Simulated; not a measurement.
An input for the program (LaAs):

The input input.yaml:

```yaml
crystal:
  lattice: { a: 6.151, b: 6.151, c: 6.151, alpha: 90.0, beta: 90.0, gamma: 90.0 }
  space_group: 225
  reduce_to_primitive: true
  atoms:
    - { symbol: La, wyckoff: "4b", position: [0.5, 0.0, 0.0] }
    - { symbol: As, wyckoff: "4a", position: [0.0, 0.0, 0.0] }
hamiltonian:
  xc: rpbe
  pseudopotentials: { kind: paw }
  dispersion: d3bjatm
  hubbard:
    sites: [{ species: La, l: f, u_eff: linear-response }]
    double_counting: amf
kpoints:
  mp_grid: { grid: [5, 5, 5] }
scf:
  occupations: { method: methfessel_paxton, width: 0.1 }
output:
  forces: true
  stress: true
```

Potentials or basis: built-in PAW.

Command:

```bash
$ dft run input.yaml --threads 1 --pin off --max-ram 2560MiB --backend cpu --events-out ev --progress --plain --runs-dir out
```

**Question.** What does the program do with it?

**Answer.** The run stopped without a result. It printed:

Output:

```text
Error: hamiltonian.hubbard.sites[].u_eff / hamiltonian.hubbard.v[].v: linear-response|self-consistent with hamiltonian.hubbard.double_counting: amf — the linear-response U (Cococcioni & de Gironcoli 2005) is the curvature of the fully-localised-limit functional along the shell-occupation direction — the around-mean-field functional has none along it (its coupling U_eff·(N̄ − N) is invariant under a rigid shift of the shell trace), so the determined U does not parametrise it, and the self-consistent driver's perturbed SCFs would run the AMF coupling in place of the FLL U_eff·(½ − N) the response is defined against; use double_counting: fll for the determination, or a literal U with amf
```

Time and hardware: a run of the calculation behind this (2 atoms in its input) lasted 0.02 s of wall time on one thread of AMD EPYC 9R45 (Zen 5). The host was shared, so the time is rough. The program was a development build.
